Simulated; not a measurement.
A crystal relaxed with r2SCAN has space group R3m:H (No. 160) and a = 3.235 Å, c = 14.248 Å.

```csv
atom,site,x,y,z
Li,3a,0.6667,0.3333,0.3268
Xx,3a,0.3333,0.6667,0.1696
N,3a,0.3333,0.6667,0.2526
O,3a,0.3333,0.6667,0.0844
```

r2SCAN gives an indirect gap of 5.35 eV, from T to Γ; the least direct gap is 5.51 eV at Γ. The HSE06 gap is indirect, 6.33 eV (T to Γ), below the direct gap of 6.49 eV at Γ. The PBE gap is indirect, 4.90 eV (T to Γ), below the direct gap of 5.05 eV at Γ. Meshes: r2SCAN 10×10×10, HSE06 6×6×6, PBE 10×10×10. r2SCAN's ε∞ is 2.1 along x and y, 3.1 along z.

Task: Which element is Xx?
A. Si
B. Ge
C. C
D. Pb

Result: C. Xx is C: a 4-atom cell of LiCNO (R3m) from a materials database. Li is surrounded by 3 N at 2.15 Å and 3 O at 2.27 Å; C is surrounded by 1 N at 1.18 Å and 1 O at 1.21 Å; N is surrounded by 1 C at 1.18 Å and 3 Li at 2.15 Å; O is surrounded by 1 C at 1.21 Å and 3 Li at 2.27 Å.

Spin-unpolarised throughout; all numbers are computed.

Time and hardware: 8 timed runs behind this (inputs of 4 atoms) needed 7.4 s to 2.6 min of wall time each (median 49 s), on 2 threads of Arm Neoverse N1. The hosts were shared, and the program was a development build.
